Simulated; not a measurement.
**Al$_{2}$O$_{3}$: energy along a strain**

Al$_{2}$O$_{3}$, R3m, a = 3.035 Å, c = 17.505 Å. This isn't the usual stable structure of the compound. The program: PBE, PAW, 420 eV, Γ-centred 12×12×12 mesh on 5 atoms, Gaussian smearing 0.05 eV; no spin polarisation. Cell vectors (Å): 1.517 0.876 5.835; -1.517 0.876 5.835; 0.000 -1.752 5.835. The cell is strained by x per cent times the pattern (0 1 0 0 0 0) in the order xx yy zz yz xz xy (engineering shears), with fractional coordinates held. y is the free energy over the start, V0 = 9.308 Å³/atom.

| x (%) | y (meV/atom) |
| --- | --- |
| -4.00 | ? |
| -3.00 | 12.89 |
| -2.00 | 5.59 |
| 0.00 | 0.00 |
| 1.00 | 1.28 |
| 3.00 | 11.03 |
| 4.00 | 19.15 |

Fit y = c2 x² + c3 x³ to the other rows, get the stiffness along the pattern, and predict the missing energy.

Least squares on the rows shown. y = 1.3305 x² − 0.033677 x³. The clamped-ion stiffness p·C·p = 2 × 13.30 eV × 160.2 / 9.308 Å³ = 458 GPa, which is C22 in these axes. At x = -4.00 the fit asked for gives 23.44 meV/atom. The run gave 23.51 meV/atom, so the fit is 0.07 meV/atom too low, a small miss on the scale of the series.

Cost: 7 runs of about 6.1 core-minutes in all, on Arm Neoverse N1 (shared hosts).